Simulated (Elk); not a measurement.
# TiBr2: Fourier components of the all-electron density

```
Ti Br
1.0
     3.88138    0.00000    0.00000
    -1.94069    3.36138    0.00000
     0.00000    0.00000    6.42353
Ti Br
1 2
Direct
  0.00000 0.00000 0.00000
  0.33333 0.66667 0.23488
  0.66667 0.33333 0.76512
```

Atom numbers follow the list: Ti1, Br2, Br3.

Structure from Materials Project entry mp-27785 (possibly hypothetical), not relaxed further.

Runs of this kind can end on a higher state of the open shell or of the magnetic order, so this needn't be the ground state of the method.

These are results of Elk 11.2.3 with local patches, DFT, PBE, all-electron APW+lo, Dirac cores, scalar-relativistic bands, not measurements.

Settings: a Γ-centred 9×9×5 k mesh, Fermi–Dirac smearing of 0.0544 eV, R·Kmax = 8 on the mean sphere radius, lmax = 10, spin-polarised from start moments Ti1 up, ending with a cell moment of 2.00 μB; no run of a second program bears this one out, and levels, gaps and moments can depend on Elk's basis and start.

|F| is in electrons for the cell listed above (3 atoms), for atoms at rest (no thermal factor, no anomalous dispersion); h k l refer to that cell's reciprocal vectors, one member of each set of equal d and |F|. The magnetic column is the Fourier component of the spin density alone, without orbital moment.

| h k l | count | d (Å) | sin θ/λ (1/Å) | F modulus (e) | magnetic F modulus (μB) |
| --- | --- | --- | --- | --- | --- |
| 0 0 1 | 2 | 6.4235 | 0.078 | 26.75 | 1.671 |
| 1 0 0 | 6 | 3.3614 | 0.149 | 12.48 | 1.207 |
| 0 0 2 | 2 | 3.2118 | 0.156 | 41.19 | 1.114 |
| 0 1 1 | 6 | 2.9782 | 0.168 | 64.85 | 0.994 |
| 0 1 -1 | 6 | 2.9782 | 0.168 | 36.27 | 1.084 |
| 1 -1 2 | 6 | 2.3222 | 0.215 | 51.07 | 0.633 |
| 1 0 2 | 6 | 2.3222 | 0.215 | 33.25 | 0.774 |
| 0 0 3 | 2 | 2.1412 | 0.234 | ? | ? |
| 2 -1 0 | 6 | 1.9407 | 0.258 | ? | ? |
| 1 -2 -1 | 12 | 1.8578 | 0.269 | 18.71 | 0.490 |
| 1 -1 3 | 6 | 1.8059 | 0.277 | 20.20 | 0.418 |
| 1 -1 -3 | 6 | 1.8059 | 0.277 | 61.65 | 0.490 |
| 2 0 0 | 6 | 1.6807 | 0.297 | 10.72 | 0.405 |
| 1 -2 -2 | 12 | 1.6610 | 0.301 | 33.53 | 0.383 |
| 2 0 -1 | 6 | 1.6260 | 0.308 | 29.81 | 0.329 |
| 2 -2 -1 | 6 | 1.6260 | 0.308 | 51.38 | 0.451 |
| 0 0 4 | 2 | 1.6059 | 0.311 | 56.39 | 0.394 |
| 2 0 2 | 6 | 1.4891 | 0.336 | 41.98 | 0.401 |
| 2 -2 2 | 6 | 1.4891 | 0.336 | 27.26 | 0.221 |
| 1 0 -4 | 6 | 1.4490 | 0.345 | ? | ? |

Question: Fill in the row 0 0 3.

Answer: |F| = 0.08 e, magnetic 0.661 μB.

Question: Fill in the row 2 -1 0.

Answer: |F| = 65.01 e, magnetic 0.558 μB.

Question: Fill in the row 1 0 -4.

Answer: |F| = 23.07 e, magnetic 0.276 μB.

Question: What is F(000)?

Answer: The number of electrons in the cell, 92.

Timing: the Elk run behind this (3 atoms in its input) took 6.1 min of wall time on one thread (processor not recorded).
